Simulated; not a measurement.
Co: the effect of functional

The system is Co.

```
Co
1.0
     2.47200    0.00000    0.00000
    -1.23600    2.14081    0.00000
     0.00000    0.00000    4.02114
Co
2
Direct
  0.66667 0.33333 0.75000
  0.33333 0.66667 0.25000
```

Alike in all runs:

```yaml
Program: an electronic-structure code
Task: band structure
Potentials_or_basis: all-electron LAPW, scalar-relativistic
Cutoff: 315 eV (chosen from the basis error)
Basis_error_allowed: 0.001 eV/atom
k_mesh: 12 × 12 × 7
Occupations: fermi-dirac, width 0.05 eV
Spin: collinear spin, ferromagnetic start
Starting_moments: "[2.0, 2.0] μB"
```

One run gave: pressure -5.8 GPa; moment 3.20 μB. Which functional did it use?
A. r2SCAN
B. LDA
C. PBEsol

C.

| functional | pressure (GPa) | moment (μB) |
| --- | --- | --- |
| PBEsol | -5.8 | 3.20 |
| LDA | -14.8 | 3.09 |
| r2SCAN | 0.3 | 3.56 |

Runs at the PBE level aren't shown here.

Cost: 3 timed runs behind this (inputs of 2 atoms) needed 19 to 34 s of wall time each, on 2 threads of Arm Neoverse V2. The hosts were shared, so the times are rough. The program was a development build.
